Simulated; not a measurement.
## TaF₅ on several surfaces: where does it stick?

Plane-wave DFT, PBE+D3(BJ), scalar-relativistic PAW potentials, cutoff 420 eV, no spin-orbit coupling; no spin polarisation. One TaF₅ on the relaxed slab of each surface, relaxed from 2 to 3 starts; the lowest end is kept. E_ads counts from the clean slab and the free molecule, negative is bound, no zero-point or thermal terms.

| surface | area per molecule (Å²) | slab thickness (Å) |
| --- | --- | --- |
| Mg₂Si (Fm-3m)(110), top plane Mg2Si | 56 | 4.4 |
| SnO₂ (P4_2/mnm)(110), top plane O | 44 | 6.0 |
| TiC (Fm-3m)(100), top plane TiC | 37 | 6.4 |

Question: Order the surfaces by binding, and say what becomes of the molecule.

Answer:
| surface | E_ads (eV) | ends as | lowest atom over the slab (Å) |
| --- | --- | --- | --- |
| Mg₂Si (Fm-3m)(110), top plane Mg2Si | -3.31 | one piece | 0.92 |
| SnO₂ (P4_2/mnm)(110), top plane O | -2.13 | one piece | 0.67 |
| TiC (Fm-3m)(100), top plane TiC | -0.30 | one piece | 2.83 |

Question: What does that mean for selective growth or etching at 600 K?

Answer: Where it stays in one piece the residence time is τ = 10⁻¹³ s × exp(−E_ads/k_BT): Mg₂Si (Fm-3m)(110), top plane Mg2Si 10^15 s, SnO₂ (P4_2/mnm)(110), top plane O 10^5 s, TiC (Fm-3m)(100), top plane TiC 10^-10 s. Times of over a second mean that it doesn't desorb within a process step: it stays, reacts or is displaced. The spread of 3.01 eV between the strongest and the weakest surface is 58 k_BT, which favours Mg₂Si (Fm-3m)(110), top plane Mg2Si. Selectivity in a process also hangs on barriers, coverage, defects and the groups that really cover the surface; few starts were tried, so lower ends can exist.

Spin-orbit coupling, left out, matters for the members with heavy elements. Spin was left out for TiC (Fm-3m)(100), top plane TiC, where a magnetic state may lie lower. The ideal cut has dangling bonds and almost no gap in Mg₂Si (Fm-3m)(110), top plane Mg2Si; real faces reconstruct or are closed and bind more weakly. Slabs are thin, meshes coarse (errors of a tenth or two of an eV), and their faces ideal or simply closed, not reconstructed as in a reactor.

Cost: about 390 core-minutes for the runs cited, on Arm Neoverse V1, Arm Neoverse V2, Intel Xeon Processor @ 2.50GHz (Skylake/Cascade Lake) (shared hosts).